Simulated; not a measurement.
## GaNi3: convergence with smearing width

Crystal: GaNi3.

```
Ga Ni
1.0
     3.53654    0.00000    0.00000
     0.00000    3.53654    0.00000
     0.00000    0.00000    3.53654
Ga Ni
1 3
Direct
  0.00000 0.00000 0.00000
  0.50000 0.50000 0.00000
  0.00000 0.50000 0.50000
  0.50000 0.00000 0.50000
```

The cell comes from a database or a generator and needn't be the stable form of this composition.

- Program: an electronic-structure code
- Task: convergence study
- Functional: PBEsol
- Potentials or basis: built-in PAW
- Cutoff: 420 eV (not typed: the program's choice for these potentials)
- k mesh: 6 × 6 × 6
- Occupations: gaussian, width 0.3 eV
- Spin: collinear spin, ferromagnetic start
- Starting moments: [0.0, 1.0, 1.0, 1.0] μB

These are the settings of the first run; the series varies smearing width, with any setting tied to it.

Hardware: 2 threads of Arm Neoverse V1 (shared host).

| smearing width | energy less the tightest run, at zero smearing (meV/atom) | pressure (GPa) | absolute moment (μB) | SCF cycles | CPU time (s) | peak memory (GiB) |
| --- | --- | --- | --- | --- | --- | --- |
| 0.3 eV | 0.77 | -1.19 | 0.00 | 14 | 9.2 | 0.39 |
| 0.2 eV | 1.37 | -1.30 | 0.56 | 14 | 9.4 | 0.39 |
| 0.15 eV | 0.50 | -1.28 | 0.78 | 13 | 8.7 | 0.39 |
| 0.1 eV | 0.07 | -1.28 | 0.87 | 13 | 8.7 | 0.39 |
| 0.05 eV | -0.10 | -1.28 | 0.91 | 13 | 9 | 0.39 |
| 0.025 eV | -0.01 | -1.30 | 0.90 | 13 | 9.1 | 0.39 |
| 0.01 eV | -0.01 | -1.32 | 0.89 | 12 | 8.8 | 0.39 |
| 0.005 eV | 0.00 | -1.32 | 0.89 | 12 | 9.2 | 0.39 |

Against the tightest run, the energy stays within 1 meV/atom from 0.15 eV on; the pressure stays within 0.1 GPa from 0.2 eV on; the absolute moment stays within 0.02 μB from 0.05 eV on. Narrower smearing needs a denser k mesh, so at a fixed mesh the narrowest width isn't the most accurate. The tightest run that finished is the yardstick and may itself not be fully converged.

Caveat, for the tightest run too: the PAW data sets come from PBE, with cores solved anew for the run's functional, which leaves a small shift of forces and pressure.
